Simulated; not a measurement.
Crystal: ZrB.

```
Zr B
1.0
     0.00000    2.32500    2.32500
     2.32500    0.00000    2.32500
     2.32500    2.32500    0.00000
Zr B
1 1
Direct
  0.00000 0.00000 0.00000
  0.50000 0.50000 0.50000
```

* Program: an electronic-structure code
* Task: relaxation of cell and atoms
* Functional: PBEsol
* Potentials or basis: all-electron LAPW, scalar-relativistic
* Basis error allowed: 0.001 eV/atom
* k mesh: 10 × 10 × 10
* Occupations: fermi-dirac, width 0.05 eV
* Spin: no spin polarisation

At the start: volume 12.57 Å³/atom.

How do energy, volume and symmetry change on relaxing?

Over 5 steps the energy falls by 147.0 meV/atom and the volume is 14.37 Å³/atom (+14.3 %); space group Fm-3m (No. 225, to 0.05 Å).

The path:
```tsv
step	energy change (eV)	largest force (eV/Å)	volume (Å³)
1	0.0000	0.0000	25.14
2	-0.2928	0.0000	28.99
3	-0.2940	0.0000	28.78
4	-0.2941	0.0000	28.73
5	-0.2941	0.0000	28.73
```

Final structure:
```yaml
crystal:
  lattice:
    - [0.00000, 2.43093, 2.43093]
    - [2.43093, 0.00000, 2.43093]
    - [2.43093, 2.43093, 0.00000]
  atoms:
    - { symbol: Zr, position: [0.00000, 0.00000, 0.00000] }
    - { symbol: B, position: [0.50000, 0.50000, 0.50000] }
```

The PBEsol cell relaxation behind this (2 atoms in its input) took 20 s of wall time on one thread of Arm Neoverse V2, with a peak memory of 0.28 GiB. The command was `dft run input.yaml --threads 1 --pin off --max-ram 3072MiB --backend cpu --events-out ev --progress --plain --runs-dir out`. The host was shared, so the time is rough. The program was a development build.
